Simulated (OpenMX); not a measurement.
Here is an OpenMX 3.8.5 calculation.

File MnRh.dat:

```
System.CurrrentDirectory             ./
System.Name                          MnRh
DATA.PATH                            ./DFT_DATA13
level.of.stdout                      1
level.of.fileout                     0
Species.Number                       2
<Definition.of.Atomic.Species
  Rh  Rh7.0-s3p2d2           Rh_PBE13
  Mn  Mn6.0-s3p2d2           Mn_PBE13
Definition.of.Atomic.Species>

Atoms.Number                         2
Atoms.SpeciesAndCoordinates.Unit     FRAC
<Atoms.SpeciesAndCoordinates
    1  Rh    0.5000000000    0.5000000000    0.5000000000   7.800  7.200
    2  Mn    0.0000000000    0.0000000000    0.0000000000   9.500  5.500
Atoms.SpeciesAndCoordinates>

Atoms.UnitVectors.Unit               Ang
<Atoms.UnitVectors
     3.0440000000    0.0000000000    0.0000000000
     0.0000000000    3.0440000000    0.0000000000
     0.0000000000    0.0000000000    3.0440000000
Atoms.UnitVectors>

scf.XcType                           GGA-PBE
scf.SpinPolarization                 on
scf.ElectronicTemperature            580.226
scf.energycutoff                     400.0
scf.maxIter                          160
scf.EigenvalueSolver                 band
scf.Kgrid                            5 5 5
scf.Mixing.Type                      rmm-diisk
scf.Init.Mixing.Weight               0.01
scf.Min.Mixing.Weight                0.001
scf.Max.Mixing.Weight                0.2
scf.Mixing.History                   40
scf.Mixing.StartPulay                15
scf.criterion                        1.0e-8
scf.stress.tensor                    on
MD.Type                              nomd
```

Potentials or basis: OpenMX 2013 PBE set, Rh7.0-s3p2d2, Mn6.0-s3p2d2, grid cutoff 400 Ry.

Launch:

```bash
$ openmx MnRh.dat -nt 1 > MnRh.std
```

Predict the Mulliken charges.

Rh -0.28; Mn +0.28 e.

What does it give for the site moments?

Rh +0.27; Mn +3.74 μB.

Caveat: the k mesh is coarse (spacing up to 0.41 Å⁻¹), so the values aren't converged; the basis of atomic orbitals isn't converged, which shifts pressures, moduli and gaps.

Time and hardware: a run of the PBE single point behind this (2 atoms in its input) needed 2.5 min of wall time on one thread of Arm Neoverse V1. The host was shared, so the time is rough.
